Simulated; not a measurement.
H$_{3}$C$_{2}$ (C2/m)

Computed with an electronic-structure code, DFT PBE+D3(BJ), scalar-relativistic, plane waves, PAW.

Settings: cutoff 420 eV, Γ-centred mesh 6×6×6 on the computed 10-atom cell, Gaussian smearing of 0.02 eV; no spin polarisation.

The structure is relaxed at this level of theory with its symmetry kept. Whether it is the stable form of this composition wasn't checked.

```
CELL_PARAMETERS angstrom
3.42452 -3.21941 0.09168
3.42452 3.21941 0.09168
-0.64654 0.00000 4.21853
ATOMIC_POSITIONS crystal
H 0.25371 0.25371 0.52447
H 0.74629 0.74629 0.47553
H 0.21871 0.49488 0.22378
H 0.50512 0.78129 0.77622
H 0.78129 0.50512 0.77622
H 0.49488 0.21871 0.22378
C 0.07967 0.07967 0.08050
C 0.92033 0.92033 0.91950
C 0.27084 0.27084 0.27194
C 0.72916 0.72916 0.72806
```

Task: Kohn–Sham band gap?

Result: 4.66 eV, indirect from M2 to Γ.

Task: Löwdin character of the top 1 eV of the valence band?

Result: C 2p 87 %, H 1s 12 %.

Task: Löwdin character of the lowest 1 eV of the conduction band?

Result: C 2p 52 %, H 1s 29 %, unprojected 12 %.

Task: Electron masses at the edge by Cartesian direction of the computed cell, whose vectors are (3.425, -3.219, 0.092), (3.425, 3.219, 0.092), (-0.647, 0.000, 4.219) Å (m_e; degenerate bands sorted by energy; no spin-orbit coupling)?

Result: x: 1.1; y: 0.58; z: 0.67.

Task: Hole masses at the edge by Cartesian direction of the computed cell, whose vectors are (3.425, -3.219, 0.092), (3.425, 3.219, 0.092), (-0.647, 0.000, 4.219) Å (m_e; degenerate bands sorted by energy; no spin-orbit coupling)?

Result: x: 0.90; y: 0.99; z: 9.3.

Task: Bulk modulus?

Result: 5.9 GPa.

Task: Its pressure derivative?

Result: 5.1.

Task: Electronic dielectric constant xx, yy, zz of the computed cell, whose vectors are (3.425, -3.219, 0.092), (3.425, 3.219, 0.092), (-0.647, 0.000, 4.219) Å (independent particles)?

Result: 3.3, 2.4, 2.8.

Cost: 12 runs of about 10 core-minutes in all, on Intel Xeon Platinum 8488C (Sapphire Rapids) (shared hosts).